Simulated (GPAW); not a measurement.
## Ti2O in GPAW: the effect of functional

Ti2O:

```
CELL_PARAMETERS angstrom
2.91940 0.00000 0.00000
-1.45970 2.52827 0.00000
0.00000 0.00000 4.71300
ATOMIC_POSITIONS crystal
Ti 0.33333 0.66667 0.72126
Ti 0.66667 0.33333 0.27874
O 0.00000 0.00000 0.00000
```

Alike in all runs:

| Quantity | Value |
| --- | --- |
| Program | GPAW 26.7.0 |
| Task | band structure |
| Cutoff | 800 eV |
| Basis | pw |
| k mesh | 10 × 10 × 6 |
| Occupations | fermi-dirac, width 0.05 eV |
| Spin | no spin polarisation |

Q: One run gave: pressure -1.0 GPa; largest force 1.39 eV/Å. Which functional did it use?
A. LDA
B. RPBE
C. PBEsol

A: A.

```csv
functional,potentials or basis,pressure (GPa),largest force (eV/Å)
LDA,the program's PAW data sets (release 1.2.1) made for this functional,-1.0,1.39
PBEsol,PAW data sets generated in the run's folder for this functional,5.3,1.27
RPBE,the program's PAW data sets (release 1.2.1) made for this functional,17.3,0.94
```

Caveats: forces of over 1 eV/Å show positions far from the minimum, so gaps and moduli don't describe the material at rest (some runs).

Runs at the PBE level aren't shown here.

Wall time of the runs with 3 atoms in the input: LDA band structure, 1.8 min; RPBE band structure, 1.8 min; PBEsol band structure, 1.8 min. They ran on one thread of Arm Neoverse V2. The times give a sense of scale, and aren't a controlled comparison. The hosts were shared with other jobs.
